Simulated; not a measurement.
# K2PtCl4 (P4/mmm), zone-centre modes

Level of theory: DFT PBE, scalar-relativistic, plane waves, PAW. The runs took a 420 eV cutoff, a Γ-centred 4×4×6 mesh and Gaussian smearing (0.05 eV). Spin–orbit coupling is left out, which can shift energies with elements as heavy as these. No spin polarisation.

The starting cell (relaxed at this level; it needn't be the usual structure):

```
K Pt Cl
1.0
     7.13241    0.00000    0.00000
     0.00000    7.13241    0.00000
     0.00000    0.00000    4.25801
K Pt Cl
2 1 4
Direct
  0.00000 0.50000 0.50000
  0.50000 0.00000 0.50000
  0.00000 0.00000 0.00000
  0.23056 0.23056 0.00000
  0.76944 0.23056 0.00000
  0.76944 0.76944 0.00000
  0.23056 0.76944 0.00000
```

Harmonic modes by finite displacements of 0.02 Å, without the LO–TO term.

(1) At this geometry, is the structure stable against these modes?

(2) List the wavenumbers in cm⁻¹.

Results:

(1) Yes: no mode is imaginary beyond 10 cm⁻¹, and only the three translations lie near zero.

(2) 0, 0, 0, 67, 67, 72, 75, 75, 86, 87, 95, 95, 108, 149, 173, 173, 180, 292, 304, 304, 316.

Cost: 1 run of about 0.98 core-minutes, on Intel Xeon 6975P-C (Granite Rapids) (shared hosts).